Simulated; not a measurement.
**Si under changes of volume**

One of the cells (20.165 Å³/atom); the others are scaled copies at fixed shape and fractional positions:

```
Si
1.0
     0.00000    2.72185    2.72185
     2.72185    0.00000    2.72185
     2.72185    2.72185    0.00000
Si
2
Direct
  0.50000 0.50000 0.50000
  0.75000 0.75000 0.75000
```

```yaml
Program: an electronic-structure code
Functional: exchange-only PBE
Potentials_or_basis: built-in PAW
Cutoff: "420 eV (not typed: the program's choice for these potentials)"
k_mesh: 8 × 8 × 8
Occupations: fermi-dirac, width 0.05 eV
Spin: no spin polarisation
```

```csv
volume (Å³/atom),energy over the lowest point (meV/atom),pressure (GPa),gap on the mesh (eV)
18.955,158.75,17.6,0.75
19.358,117.93,14.9,0.78
19.761,83.61,12.4,0.81
20.165,?,?,?
20.568,32.10,8.2,0.87
20.971,13.86,6.3,0.90
21.375,0.00,4.7,0.92
```

Q: What does the run at 20.165 Å³/atom give?

A: Energy over the lowest point 55.18 meV/atom; pressure 10.2 GPa; gap on the mesh 0.84 eV.

Worked out: A Birch-Murnaghan fit of order 3 (a polynomial in V^(-2/3)) to the other rows has no minimum within the range. It gives 55.15 meV/atom at 20.165 Å³/atom, against the run's 55.18, and -dE/dV = 10.2 GPa, against 10.2. A straight line through the other rows of the gap, of slope 1.45 eV per unit of ln V, gives 0.84 eV, against the run's 0.84.

Energies are extrapolated to zero smearing.

Caveats: the PAW data sets come from PBE, with cores solved anew for the run's functional, which leaves a small shift of forces and pressure.

A mesh can miss the band edges.

Timing: 7 timed runs behind this (inputs of 2 atoms) took 0.8 to 0.94 s of wall time each (median 0.88 s), on 2 threads of Intel Xeon at 2.7 GHz. Launch command: `dft run input.yaml --threads 2 --pin off --max-ram 5120MiB --backend cpu --events-out ev --progress --plain --runs-dir out`. The hosts were shared, so the times are rough. The program was a development build.
